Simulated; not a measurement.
ZrSeS (P3m1) from a database structure, relaxed with r2SCAN+rVV10 in a plane-wave code. Space group P3m1 (No. 156), trigonal; a = 3.731 Å, c = 6.027 Å in the conventional setting, 24.22 Å³ an atom. Zr has 3 S at 2.56 Å and 3 Se at 2.69 Å; Se has 3 Zr at 2.69 Å; S has 3 Zr at 2.56 Å.

The axes x, y and z are those of this cell:
```
Zr Se S
1.0
     3.73077    0.00000    0.00000
    -1.86539    3.23094    0.00000
     0.00000    0.00000    6.02704
Zr Se S
1 1 1
Cartesian
  1.8654 1.0770 0.0770
  0.0000 2.1540 4.4847
  0.0000 0.0000 1.4653
```

Unstrained: With PBE the valence top lies at Γ and the conduction bottom at L, 0.613 eV higher; the smallest vertical gap, at Γ, is 1.256 eV. The r2SCAN gap is indirect, 0.925 eV (Γ to L), below the direct gap of 1.566 eV at Γ. With HSE06 the valence top lies at Γ and the conduction bottom at L, 1.314 eV higher; the smallest vertical gap, at Γ, is 2.045 eV. Meshes: PBE 12×12×4, r2SCAN 12×12×4, HSE06 6×6×4. Strains are changes of length per length. After each strain the atoms were relaxed again with r2SCAN+rVV10 within the symmetry that the strain leaves, so tilts or polar shifts that break it weren't tested; points keep the names that they have in the unstrained zone. The values are computed, spin-unpolarised, and not measurements.

Task: Apply uniaxial +5.25 % along y, other directions held. How far does the gap move, against the unstrained cell?

Result: PBE: the gap goes from 0.613 to 0.705 eV (+0.092 eV); with r2SCAN the top three valence levels at Γ, grouped 2+1 from the top over 52 meV, become 1+1+1 over 307 meV. r2SCAN: the gap goes from 0.925 to 1.014 eV (+0.089 eV). HSE06: the gap goes from 1.314 to 1.421 eV (+0.107 eV).

Spin-orbit coupling is left out.

The meshes of the hybrids are coarse, so their gaps aren't converged to the digits shown.

The splittings at Γ are without spin-orbit coupling, which regroups them where it is of like size or larger.

Wall time of the runs with 3 atoms in the input: PBE single point (2 runs), 1.4 to 13 s each; r2SCAN single point (2 runs), 2.8 to 29 s each; HSE06 single point (2 runs), 40 s to 2.9 min each. They ran on 4 threads of AMD EPYC 9R45 (Zen 5) or Arm Neoverse N1. Launch command of the longest: `dft run input.yaml --threads 4 --pin off --max-ram 3686MiB --backend cpu --events-out ev --progress --plain --runs-dir out`. This isn't a like-for-like benchmark. The hosts were shared with other jobs. The program was a development build.
